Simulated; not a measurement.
# Ba2N (R-3m): reference runs, part 2 of 2

Earlier steps stand in the parts before.

**5. Single point, PBE, 33.63 Å³/atom (volume scaled by 0.96)**

File input.yaml:

```yaml
crystal:
  lattice:
    - [1.9872736895, 1.1473529996, 7.3739741022]
    - [-1.9872736895, 1.1473529996, 7.3739741022]
    - [0.0, -2.2947059992, 7.3739741022]
  atoms:
    - { symbol: Ba, position: [0.73353, 0.73353, 0.73353] }
    - { symbol: Ba, position: [0.26647, 0.26647, 0.26647] }
    - { symbol: "N", position: [0.0, 0.0, 0.0] }
hamiltonian:
  xc: pbe
  pseudopotentials: { kind: paw }
kpoints:
  mp_grid: { grid: [8, 8, 8] }
scf:
  occupations: { method: fermi_dirac, width: 0.05 }
output:
  forces: true
  stress: true
  eigenvalues: true
```

Potentials or basis: built-in PAW.

The run is started by

```sh
$ dft run input.yaml --threads 2 --pin off --max-ram 5120MiB --backend cpu --events-out ev --progress --plain --runs-dir out
```

The log of the run:

```text
Warning: RAYON_NUM_THREADS=2 ignored (pool sized by the plan → 2); use --threads N
basis.fft_grid_basis auto: the FFT boxes are laid along the combinations [[1, 0, -1], [0, 1, -1], [0, 0, 1]] of the cell's own vectors, 3.975, 3.975 and 7.723 Å long. The dense box has 27×27×54 points. Along the cell's own vectors, as sized, it would have 54×54×54, 4.00 times as many. Of the 12 symmetry operations that the crystal satisfies within crystal.symmetry.tolerance (time reversal apart; of a slab, those that keep its plane) the dense box along the cell's own vectors carries 12, and the one as laid loses 8 of those. basis.fft_grid_basis: typed keeps the cell's own vectors: state it where this run's energies or levels are differenced outside the engine with another run's, or held beside a run that keeps those vectors.
Engine: dft, aarch64-unknown-linux-gnu
Pseudopotentials: kind: paw
Pseudopotential: Ba, paw, valence charge 10, recommended cutoff 420 eV (normal), Ba.paw
Pseudopotential: N, paw, valence charge 5, recommended cutoff 420 eV (normal), N.paw
Functional definition: PBE
  parameter kappa = 0.804
  parameter beta = 0.06672455060314922
  exchange = pbe_x(kappa = kappa, mu = beta*pi^2/3)
  correlation = pbe_c(beta = beta)
Crystal: 3 atoms, lattice volume = 100.881 Å³
Basis set: ecut = 420 eV, 1987 PW (Γ), FFT grids on a1−a3, a2−a3, a3, exchange–correlation on 54×54×108 points (8 copies of the dense FFT grid, shifted against one another)
Bands: 17, of which v1, the nominal top of the filled ones, is band 13 counted from 1 (12 counted from 0)
Symmetry: 12 space group operations
Space group: R-3m (ITA 166), of the structure as read, at distance tolerance 4.7e-5 Å
k-points: 65 of 512
Non-local potential: Ba, projectors of the file, l = 0: 3, l = 1: 2, l = 2: 2, l = 3: 2
Non-local potential: N, projectors of the file, l = 0: 2, l = 1: 2, l = 2: 1
PAW form: soft (Blöchl's): semilocal exchange-correlation on the pseudo side does not see the compensation charge
PAW one-centre angular grid: Ba, 194 points (default); XC on 64 Gauss nodes
[... 20 lines left out ...]
Entropy (-TS):   -0.019222 eV (-6.407 meV/atom)
Fermi energy:    8.248353 eV
--- Per-component energies (eV) ---
  E_band       = -101.352445
  E_kinetic    = 467.005844
  E_local      = -1182.095022  (includes V_loc(G=0)·N_el)
  E_nonlocal   = 160.594133
  E_hartree    = 446.051665
  E_xc         = -397.224929
  E_vxc        = -349.057927  (∫ρ·V_xc dr)
  E_paw        = -10578.448800  (= ΣΔE_a)
  E_vpaw       = -89.902572  (= ΣTr[D̂ρ^β])
  E_aug_tail   = 0.000086  (compensation charges beyond the density's cutoff)
  E_ewald      = -1200.258274
  E_smearing   = -0.019222  (= −TS)
  E_closure    = -0.000000  (closes the sum)
  Σ components = -12284.394520   (vs F -12284.394520, Δ=0.00e0)
--- Forces (eV/Å), atoms counted from 1 ---
  atom   1  Ba     0.00000000     0.00000000     0.09650417
  atom   2  Ba     0.00000000    -0.00000000    -0.09650417
  atom   3  N      0.00000000     0.00000000    -0.00000000
  max |Σ_I F_I| component: 1.16e-18 eV/Å
--- Stress (GPa, compression-positive) ---
        1.158338       0.000000       0.000000
        0.000000       1.158338      -0.000000
        0.000000      -0.000000       1.492205
  P = ⅓ Tr σ = 1.2696 GPa (12.696 kbar)
--- Band table (eV; the first three rows and the last of 65) ---
  k-point 0: bands = ["-19.8881", "-19.7020", "-6.4396", "-4.6526", "-4.6526", "-4.5785", "-4.5319", "-4.5319", "-2.8735", "5.4058", "6.1908", "6.1908", "6.7524", "9.9837", "10.2326", "10.7166", "10.7166"]
  k-point 1: bands = ["-19.8633", "-19.6901", "-6.4127", "-4.8929", "-4.7260", "-4.7175", "-4.5544", "-4.5448", "-2.7799", "5.6537", "5.9512", "6.2669", "7.2962", "9.6740", "10.2007", "10.5376", "10.9382"]
  k-point 2: bands = ["-19.8004", "-19.6631", "-6.4131", "-5.3219", "-5.0058", "-4.8499", "-4.5959", "-4.5838", "-2.7296", "5.8015", "6.3390", "6.4165", "7.8129", "9.0774", "10.0733", "10.7034", "11.1086"]
  k-point 64: bands = ["-19.8828", "-19.7077", "-6.3796", "-4.7105", "-4.6476", "-4.6476", "-4.5372", "-4.5372", "-2.8064", "5.3045", "6.1974", "6.1974", "7.5411", "8.7408", "10.4278", "10.7911", "10.7911"]
```

Wall time 3.6 s (2 threads of Arm Neoverse V2, shared host); peak memory 0.39 GiB.

Results:

```
Free energy            : -12284.3945 eV
Pressure               : 1.3 GPa
Largest force          : 0.097 eV/Å
Band gap on the k mesh : none (metal or under the smearing width)
```

**6. Single point, PBE, 34.33 Å³/atom (volume scaled by 0.98)**

Changes to input.yaml since step 5:

```diff
@@ -2,5 +2,5 @@
   lattice:
-    - [1.9872736895, 1.1473529996, 7.3739741022]
-    - [-1.9872736895, 1.1473529996, 7.3739741022]
-    - [0.0, -2.2947059992, 7.3739741022]
+    - [2.0009794584, 1.155266029, 7.4248307031]
+    - [-2.0009794584, 1.155266029, 7.4248307031]
+    - [0.0, -2.3105320579, 7.4248307031]
   atoms:
@@ -20 +20,5 @@
   eigenvalues: true
+  write_density: true
+  write_potential: true
+  elf: true
+  volumetric_format: npy
```

Potentials or basis: built-in PAW.

The run is started by

```sh
$ dft run input.yaml --threads 2 --pin off --max-ram 5120MiB --backend cpu --events-out ev --progress --plain --runs-dir out
```

It took 4.1 s on 2 threads of Arm Neoverse V2, shared host; peak memory 0.41 GiB.

It converged, with:

```yaml
Free_energy: -12284.4066 eV
Pressure: 0.6 GPa
Largest_force: 0.016 eV/Å
Band_gap_on_the_k_mesh: none (metal or under the smearing width)
```

**7. Single point, PBE, 35.03 Å³/atom**

Changes to input.yaml since step 6:

```diff
@@ -2,5 +2,5 @@
   lattice:
-    - [2.0009794584, 1.155266029, 7.4248307031]
-    - [-2.0009794584, 1.155266029, 7.4248307031]
-    - [0.0, -2.3105320579, 7.4248307031]
+    - [2.0145, 1.1630721173, 7.475]
+    - [-2.0145, 1.1630721173, 7.475]
+    - [0.0, -2.3261442346, 7.475]
   atoms:
@@ -20,5 +20 @@
   eigenvalues: true
-  write_density: true
-  write_potential: true
-  elf: true
-  volumetric_format: npy
```

The run is started by

```sh
$ dft run input.yaml --threads 2 --pin off --max-ram 5120MiB --backend cpu --events-out ev --progress --plain --runs-dir out
```

Run time: 3.2 s. Hardware: 2 threads of Arm Neoverse V2, shared host; peak memory 0.4 GiB.

Results (log left out):

* Free energy: -12284.4100 eV
* Pressure: -0.1 GPa
* Largest force: 0.122 eV/Å
* Band gap on the k mesh: none (metal or under the smearing width)

**8. Single point, PBE, 35.73 Å³/atom (volume scaled by 1.02)**

Changes to input.yaml since step 7:

```diff
@@ -2,5 +2,5 @@
   lattice:
-    - [2.0145, 1.1630721173, 7.475]
-    - [-2.0145, 1.1630721173, 7.475]
-    - [0.0, -2.3261442346, 7.475]
+    - [2.0278414484, 1.1707748061, 7.524504754]
+    - [-2.0278414484, 1.1707748061, 7.524504754]
+    - [0.0, -2.3415496123, 7.524504754]
   atoms:
```

The run is started by

```sh
$ dft run input.yaml --threads 2 --pin off --max-ram 5120MiB --backend cpu --events-out ev --progress --plain --runs-dir out
```

Run time: 3.3 s. Hardware: 2 threads of Arm Neoverse V2, shared host; peak memory 0.41 GiB.

The run converged. Its results:

```
Free energy            : -12284.4055 eV
Pressure               : -0.6 GPa
Largest force          : 0.221 eV/Å
Band gap on the k mesh : none (metal or under the smearing width)
```

**9. Single point, PBE, 36.43 Å³/atom (volume scaled by 1.04)**

Changes to input.yaml since step 8:

```diff
@@ -2,5 +2,5 @@
   lattice:
-    - [2.0278414484, 1.1707748061, 7.524504754]
-    - [-2.0278414484, 1.1707748061, 7.524504754]
-    - [0.0, -2.3415496123, 7.524504754]
+    - [2.041009619, 1.178377453, 7.5733665436]
+    - [-2.041009619, 1.178377453, 7.5733665436]
+    - [0.0, -2.3567549059, 7.5733665436]
   atoms:
```

Potentials or basis: built-in PAW.

The run is started by

```sh
$ dft run input.yaml --threads 2 --pin off --max-ram 5120MiB --backend cpu --events-out ev --progress --plain --runs-dir out
```

Wall time 3.3 s (2 threads of Arm Neoverse V2, shared host); peak memory 0.41 GiB.

Results (log left out):

```yaml
Free_energy: -12284.3937 eV
Pressure: -1.2 GPa
Largest_force: 0.315 eV/Å
Band_gap_on_the_k_mesh: none (metal or under the smearing width)
```

**10. Single point, PBE, 37.13 Å³/atom (volume scaled by 1.06)**

Changes to input.yaml since step 9:

```diff
@@ -2,5 +2,5 @@
   lattice:
-    - [2.041009619, 1.178377453, 7.5733665436]
-    - [-2.041009619, 1.178377453, 7.5733665436]
-    - [0.0, -2.3567549059, 7.5733665436]
+    - [2.0540100308, 1.1858832442, 7.6216058476]
+    - [-2.0540100308, 1.1858832442, 7.6216058476]
+    - [0.0, -2.3717664884, 7.6216058476]
   atoms:
@@ -20 +20,5 @@
   eigenvalues: true
+  write_density: true
+  write_potential: true
+  elf: true
+  volumetric_format: npy
```

The run is started by

```sh
$ dft run input.yaml --threads 2 --pin off --max-ram 5120MiB --backend cpu --events-out ev --progress --plain --runs-dir out
```

It took 4.7 s on 2 threads of Arm Neoverse V2, shared host; peak memory 0.41 GiB.

The run converged. Its results:

```
Free energy            : -12284.3752 eV
Pressure               : -1.7 GPa
Largest force          : 0.402 eV/Å
Band gap on the k mesh : none (metal or under the smearing width)
```

**11. Equation of state, PBE**

Potentials or basis: built-in PAW.

This step only gathers the single runs of the series.

What came out:

- Equilibrium volume: 34.97 Å³/atom
- Bulk modulus at fixed shape and positions: 30 GPa
- Pressure derivative of the bulk modulus: 3.3

Energy against volume, from the lowest point:
```tsv
volume (Å³/atom)	energy (meV/atom)
32.926	12.34
33.627	5.17
34.327	1.14
35.028	0.00
35.729	1.50
36.429	5.43
37.130	11.60
```

Caveat: the cell was scaled at fixed shape and fractional positions, which overstates the stiffness of a crystal with free parameters, most of all of layers and chains.

**12. The runs side by side**

```tsv
task	cell	gap on the mesh (eV)	pressure (GPa)	largest force (eV/Å)
single point	as given	none	-0.1	0.12
single point	atoms moved at random, drawn with an rms of 0.05 Å	none	0.2	0.13
equation of state	as given	-	-	-
```

Alike in all rows: level PBE; potentials or basis built-in PAW; no spin polarisation; k mesh 8 × 8 × 8; cutoff (eV) 420; smearing fermi-dirac 0.05 eV.

Caveats: the cell was scaled at fixed shape and fractional positions, which overstates the stiffness of a crystal with free parameters, most of all of layers and chains (some runs).

Total energies depend on the potentials used, so only differences within one code and one set of settings carry meaning.
